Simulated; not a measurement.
This input for NbRu was spoiled on purpose:

```yaml
crystal:
  lattice:
    - [3.1593038135, 0.0, 0.0]
    - [0.0, 3.1593038135, 0.0]
    - [0.0, 0.0, 3.1593038135]
  atoms:
    - { symbol: Nb, position: [0.0, 0.0, 0.0] }
    - { symbol: Ru, position: [0.5, 0.5, 0.5] }
basis:
  ecutwfc: 500
  ecutrho_ratio: 4
kpoints:
  mp_grid: { grid: [10, 10, 10] }
hamiltonian:
  xc: pbe96
scf:
  occupations: { method: gaussian, width: 0.05 }
  max_iter: 100
output:
  forces: true
  stress: true
```

Launched as:
```sh
dft run input.yaml --threads 4 --pin off --max-ram 7168MiB --backend cpu --events-out ev --progress --plain --runs-dir out
```

Question: What is wrong with it?

Answer: An unknown functional. Against the sound input: hamiltonian.xc: "r2scan" → "pbe96" (the cap on iterations is only a precaution).

What the program printed:

```
Error: YAML parse error: error: line 15 column 7: hamiltonian.xc: unknown variant `pbe96`, expected one of `lda`, `lda-pw`, `pw92`, `pbe`, `pbesol`, `rpbe`, `revpbe`, `blyp`, `pbe0`, `revpbe0`, `b3lyp`, `b3lyp5`, `hse06`, `wpbeh`, `hiss`, `lc_wpbe`, `cam_b3lyp`, `hf`, `r2scan`, `r2scanh`, `r2scan0`, `r2scan50`
  --> <input>:15:7
   |
```

The input was refused before any iteration. It ran for 0.02 s on 4 threads of Intel(R) Xeon(R) 6975P-C (Granite Rapids), on a shared host, peak memory 0.027 GiB. The run before the change (r²SCAN, 500 eV, 10×10×10 mesh) gave:

```tsv
run	P (GPa)	gap on the mesh (eV)	cell moment (μB)	largest force component (eV/Å)
sound	0.0	metal	–	0.000
```

The chain of runs began from a cell as deposited in COD, expanded in volume.
